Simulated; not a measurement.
# SiO2: a single-point run

Wanted: field gradients for SiO2.

Computed with an electronic-structure code (Kohn-Sham DFT, with the functional, basis and potentials that each input names (as first typed), unless a step's input says otherwise).

### 1 The structure to begin with

The structure is orthorhombic, space group I2_12_12_1 (No. 24). Conventional cell: a = 4.115 Å, b = 4.420 Å, c = 15.572 Å, α = 90.00°, β = 90.00°, γ = 90.00°. Around Si (site symmetry 2) lie 4 O at 1.63 to 1.65 Å. Si (site symmetry 2) is surrounded by 4 O at 1.62 to 1.66 Å. O (site symmetry 1) is surrounded by 2 Si at 1.62 to 1.65 Å. O (site symmetry 2) is surrounded by 2 Si at 1.63 Å. O (site symmetry 2) has 2 Si at 1.66 Å as nearest neighbours.

As a file:

```cif
data_structure
_symmetry_space_group_name_H-M 'I2_12_12_1'
_symmetry_Int_Tables_number 24
_cell_length_a 4.1154
_cell_length_b 4.4201
_cell_length_c 15.5724
_cell_angle_alpha 90.000
_cell_angle_beta 90.000
_cell_angle_gamma 90.000
_cell_volume 283.27
loop_
_atom_site_label
_atom_site_type_symbol
_atom_site_symmetry_multiplicity
_atom_site_Wyckoff_symbol
_atom_site_fract_x
_atom_site_fract_y
_atom_site_fract_z
_atom_site_occupancy
Si1 Si 4 c 0.50000 0.75000 0.81134 1
Si2 Si 4 c 0.00000 0.25000 0.56175 1
O1 O 8 d 0.23818 0.06935 0.62709 1
O2 O 4 a 0.32240 0.50000 0.75000 1
O3 O 4 b 0.25000 0.55307 0.00000 1
```

### 2 The calculation

File input.yaml:

```yaml
crystal:
  lattice:
    - [-2.0577, 2.21005, 7.7862]
    - [2.0577, -2.21005, 7.7862]
    - [2.0577, 2.21005, -7.7862]
  atoms:
    - { symbol: Si, position: [0.56134, 0.81134, 0.75] }
    - { symbol: Si, position: [0.93866, 0.68866, 0.25] }
    - { symbol: Si, position: [0.81175, 0.06175, 0.75] }
    - { symbol: Si, position: [0.68825, 0.43825, 0.25] }
    - { symbol: O, position: [0.69644, 0.36527, 0.80753] }
    - { symbol: O, position: [0.05774, 0.88891, 0.69247] }
    - { symbol: O, position: [0.80356, 0.61109, 0.66883] }
    - { symbol: O, position: [0.44226, 0.13473, 0.83117] }
    - { symbol: O, position: [0.25, 0.5724, 0.3224] }
    - { symbol: O, position: [0.75, 0.9276, 0.1776] }
    - { symbol: O, position: [0.55307, 0.75, 0.30307] }
    - { symbol: O, position: [0.94693, 0.25, 0.19693] }
kpoints:
  mp_grid: { grid: [7, 7, 7] }
scf:
  occupations: { method: fermi_dirac, width: 0.02 }
  max_iter: 50
hamiltonian:
  xc: pbe
  pseudopotentials: { kind: paw }
  hubbard: { sites: [{ species: O, l: f, u_eff: 4.0 }] }
output:
  forces: true
  stress: true
  populations: true
  efg: { quadrupole_moments_barn: { O: -0.02558 }, contact_densities: true }
```

Launch:

```bash
$ dft run input.yaml --threads 1 --pin off --max-ram 3072MiB --backend cpu --events-out ev --progress --plain --runs-dir out
```

The log of the run:

```text
Error: inconsistent input (hamiltonian.hubbard.sites[].l, hamiltonian.hubbard.sites[].shell): the file of O doesn't list 4f, and it can't be added: PBE doesn't bind the shell 4f of the free atom, whose level lies at +1.15 eV. Type an atom or ion with it (hamiltonian.pseudopotentials.projection_atoms), take another file or name another shell
```

It took 0.05 s on 1 thread of AMD EPYC 9R45 (Zen 5), shared host; peak memory 0.095 GiB.

### 3 Reading the log

The program refused the input before any cycle. It says: «inconsistent input (hamiltonian.hubbard.sites[].l, hamiltonian.hubbard.sites[].shell): the file of O doesn't list 4f, and it can't be added: PBE doesn't bind the shell 4f of the free atom, whose level lies at +1.15 eV ...»

In the input, hamiltonian.hubbard.sites is [{species: O, l: f, u_eff: 4.0}]. There is no such shell to put a U on.

Fix: delete hamiltonian.hubbard.sites.

### 4 Again, with the input mended

Level of this run: DFT, PBE, plane-wave PAW, default files, scalar-relativistic.

Other changes include scf.max_iter, output requests.

input.yaml: that of step 2 with these lines changed.

```diff
@@ -22,3 +22,2 @@
   occupations: { method: fermi_dirac, width: 0.02 }
-  max_iter: 50
 hamiltonian:
@@ -26,3 +25,2 @@
   pseudopotentials: { kind: paw }
-  hubbard: { sites: [{ species: O, l: f, u_eff: 4.0 }] }
 output:
@@ -32 +30,5 @@
   efg: { quadrupole_moments_barn: { O: -0.02558 }, contact_densities: true }
+  write_density: true
+  write_potential: true
+  elf: true
+  volumetric_format: npy
```

Launch:

```bash
$ dft run input.yaml --threads 1 --pin off --max-ram 3072MiB --backend cpu --events-out ev --progress --plain --runs-dir out
```

Excerpt of the output:

```text
[...]
Basis set: ecut = 420 eV, 2739 PW (Γ), FFT grids on a1−a2, a2, a2+a3, exchange–correlation on 90×120×60 points (8 copies of the dense FFT grid, shifted against one another)
[...]
k-points: 64 of 343 (time reversal used)
[...]
SCF iter   1: F=—  HF=-7094.187064 eV  |F-HF|=—  |Δ(HF+E_count)|=         —  Δρ=1.73e-3  dr2=4.09e-3  ethr=1.77e-3  ⟨swp⟩=7.1  Hψ=14080  notcnv=0  defer=45
preconditioner: auto → Resta (q_TF=auto, 2.390 Å⁻¹)  ε∞=3.3  [insulator: Δε(μ)=5.450 eV  Ē_g=16.567 eV  σ=0.020 eV  W_gap=1.00  n_scr=32 (ndim 8)  ℏωp=25.0 eV  f_vac=0.091  D(μ)=0.00/eV (n_scr^D=0)  ε∞_Penn≈3.3]
SCF iter   2: F=—  HF=-7094.190365 eV  |F-HF|=—  |Δ(HF+E_count)|=   3.30e-3  Δρ=9.42e-4  dr2=9.16e-4  ethr=6.40e-6  ⟨swp⟩=2.9  Hψ=6505  notcnv=0  defer=306
[...]
SCF iter   6: F=—  HF=-7094.191264 eV  |F-HF|=—  |Δ(HF+E_count)|=   1.25e-6  Δρ=2.01e-5  dr2=4.24e-7  ethr=3.21e-9  ⟨swp⟩=2.0  Hψ=4055  notcnv=0  defer=306
SCF iter   7: F=-7094.191264 eV  HF=-7094.191264 eV  |F-HF|=2.13e-8  |Δ(HF+E_count)|=   3.91e-8  Δρ=5.80e-6  dr2=4.13e-8  ethr=1.56e-10  ⟨swp⟩=17.7  Hψ=22642  notcnv=0
[...]
SCF converged after 7 iterations
Free energy (F): -7094.191264 eV
[...]
E sigma→0 (E₀):  -7094.191264 eV
Fermi energy:    5.896846 eV
[...]
  P = ⅓ Tr σ = 4.4626 GPa (44.626 kbar)
[...]
```

It took 21 s on 1 thread of AMD EPYC 9R45 (Zen 5), shared host; peak memory 0.62 GiB.

The printed gradients, by site:

```tsv
site	atoms	first shell	V_zz (10²¹ V/m²)	η	C_Q (MHz)
Si1	1, 2	4 O at 1.63–1.65 Å	1.25	0.75	–
Si3	3, 4	4 O at 1.62–1.66 Å	4.63	0.07	–
O5	5, 6, 7, 8	2 Si at 1.62–1.65 Å, angle 121°	8.89	0.64	-5.50 (¹⁷O)
O9	9, 10	2 Si at 1.63 Å, angle 127°	8.83	0.55	-5.46 (¹⁷O)
O11	11, 12	2 Si at 1.66 Å, angle 117°	9.02	0.88	-5.58 (¹⁷O)
```

Conventions: |V_zz| ≥ |V_yy| ≥ |V_xx|, η = (V_xx − V_yy)/V_zz, C_Q = eQV_zz/h. Q values from Pyykkö, Mol. Phys. 116, 1328 (2018). A dash under C_Q marks elements without a common quadrupolar isotope.

### 5 Summary of results

```
                           quantity                    value
                          first try                  refused
                              cause     U on a missing shell
                         second try  converged, 7 SCF cycles
energy (zero set by the potentials)            -7094.1913 eV
                           pressure                 4.46 GPa
                    gap on the mesh                  5.46 eV
                      largest force               0.602 eV/Å
               largest V_zz in size  9.02 × 10²¹ V/m² at O11
```

In words: The mended input goes through in 7 SCF cycles. The largest force in the second run is 0.602 eV/Å, so the atoms are not at their relaxed places.

These are semilocal Kohn-Sham gaps, which aren't the measured quantity. Such gaps usually fall short of the measured ones.
